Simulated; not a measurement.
CsCaBr3, space group Pm-3m, a convergence test of the plane-wave cutoff

With the Python package of the program (0.2.0).

Input file `POSCAR_cscabr3`:
```text
CsCaBr3
1.0
   5.70866573    0.00000000    0.00000000
   0.00000000    5.70866573    0.00000000
   0.00000000    0.00000000    5.70866573
Cs Ca Br
1 1 3
Direct
   0.00000000    0.00000000    0.00000000
   0.50000000    0.50000000    0.50000000
   0.50000000    0.00000000    0.50000000
   0.00000000    0.50000000    0.50000000
   0.50000000    0.50000000    0.00000000
```

Run as a notebook:

In [1]:
```python
import csv

import dft as az
from ase.io import read
```

In [2]:
```python
atoms = read("POSCAR_cscabr3", format="vasp")
crystal = az.Crystal.from_ase(atoms)
```

In [3]:
```python
len(crystal.resolved().sites)
```
Out [3]:
```text
5
```

In [4]:
```python
job = crystal.calculation()
job = job.kpoints(spacing=0.72).scf(tolerance=1e-05)
job = job.functional("PBEsol")
job = job.occupations("fixed")
job = job.mixing("msr1", beta=0.7)
job = job.band_table()
```

In [5]:
```python
rows = []
for value in [250, 325, 400, 475, 550]:
    r = job.basis(value).run(threads=1, backend="cpu").report
    rows.append((value, r["free_energy_ev"] / len(r["lattice"]["sites"]), r["n_iterations"], r["gap_by_band_count_ev"], r["n_pw"]))
```
```text
DeckWarning: basis.ecutwfc = 250 eV is below the records' recommended 420 eV, and the density's cutoff is lower with it unless basis.ecutrho_ratio is high enough to keep the records' density cutoff: compare with a run at a higher cutoff
DeckWarning: basis.ecutwfc = 325 eV is below the records' recommended 420 eV, and the density's cutoff is lower with it unless basis.ecutrho_ratio is high enough to keep the records' density cutoff: compare with a run at a higher cutoff
DeckWarning: basis.ecutwfc = 400 eV is below the records' recommended 420 eV, and the density's cutoff is lower with it unless basis.ecutrho_ratio is high enough to keep the records' density cutoff: compare with a run at a higher cutoff
```

In [6]:
```python
with open("ecut.csv", "w", newline="") as handle:
    writer = csv.writer(handle)
    writer.writerow(["cutoff (eV)", "F/atom (eV)", "iterations", "gap by band count (eV)", "plane waves"])
    writer.writerows([round(v, 5) if isinstance(v, float) else v for v in row] for row in rows)
```

In [7]:
```python
# differences from the last row
for row in rows[:-1]:
    shift = 1000 * (row[1] - rows[-1][1])
    print(f"{row[0]}: {shift:+.2f} meV/atom" + ("  (within 2 meV)" if abs(shift) < 2 else ""))
```
```text
250: +158.46 meV/atom
325: +5.60 meV/atom
400: +0.75 meV/atom  (within 2 meV)
475: +0.22 meV/atom  (within 2 meV)
```

`ecut.csv`, as written:
```csv
cutoff (eV),F/atom (eV),iterations,gap by band count (eV),plane waves
250,-3119.59693,6,4.33343,1743
325,-3119.74979,6,4.296,2517
400,-3119.75464,6,4.29298,3407
475,-3119.75517,6,4.29273,4385
550,-3119.75539,6,4.29269,5449
```

From 400 eV on it stays within 2 meV an atom of the value at 550 eV; the first row (250 eV) is off by 158.5 meV and the last but one by 0.22 meV. The energy falls steadily, as expected when plane waves are added.

Reading the output:
- Semilocal gaps usually lie well under measured ones.
- Energy and stress may still move on a finer k-point mesh.
- The structure comes from a database of computed cells and needn't be a stable or known phase.
- Levels are Kohn-Sham eigenvalues on this mesh, without spin-orbit coupling.
- Warnings are shown shortened and without file and line.
- Shifts are counted from the last row, which is itself no proven limit.
- Hardware and time: 7.7 s on 1 thread of Arm Neoverse V1, with other jobs on the host, peak memory 0.52 GiB.

(Lines on the test bed's own set-up are left out of the output.)
